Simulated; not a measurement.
How settings move the results for NbIr

```xyz
2
Lattice="2.8782 0.0000 0.0000 0.0000 2.8782 0.0000 0.0000 0.0000 3.8742" Properties=species:S:1:pos:R:3 pbc="T T T"
Nb    1.4391    1.4391    1.9371
Ir    0.0000    0.0000    0.0000
```

Atom numbers follow the list: Nb1, Ir2.

The conventional cell has a = 2.878 Å, b = 2.878 Å, c = 3.874 Å, α = 90.00°, β = 90.00°, γ = 90.00°. Nb (atom 1) is surrounded by 8 Ir at 2.81 Å and 4 Nb at 2.88 Å. Ir (atom 2) is surrounded by 8 Nb at 2.81 Å and 4 Ir at 2.88 Å.

The cell is the one relaxed in the Materials Project (mp-1359), not relaxed further here; entries there can be hypothetical.

No spin–orbit coupling, which matters for the heavy atoms here.

Method: DFT, PBEsol, all-electron LAPW, scalar-relativistic.

Numerical set-up: a Γ-centred 14×14×11 k mesh, Fermi–Dirac smearing of 0.05 eV, basis error target 0.25 meV/atom, no spin polarisation. One setting is then changed at a time.

| filling | energy at zero smearing less the base's (meV/atom) | P (GPa) | cutoff chosen (eV) |
| --- | --- | --- | --- |
| Fermi–Dirac 0.05 eV (base) | 0.0 | -8.03 | 284 |
| tetrahedron | 0.1 | – | 284 |
| cold 0.15 eV | -0.1 | -8.04 | 284 |
| Gaussian 0.2 eV | 0.1 | -7.97 | 284 |
| Fermi–Dirac 0.15 eV | 0.5 | ? | 284 |
| Fermi–Dirac 0.28 eV | 0.1 | ? | 284 |

Fill in "P (GPa)" for the row "Fermi–Dirac 0.15 eV".

-7.70.

What belongs in the row "Fermi–Dirac 0.28 eV", column "P (GPa)"?

-6.79.

Run times: 6 timed runs behind this (inputs of 2 atoms) took 2.1 to 2.6 min of wall time each (median 2.2 min), on one thread of Arm Neoverse V1. Launch command: `dft run input.yaml --threads 1 --pin off --max-ram 2048MiB --backend cpu --events-out ev --progress --plain --runs-dir out`. The hosts were shared with other jobs. The program was a development build.
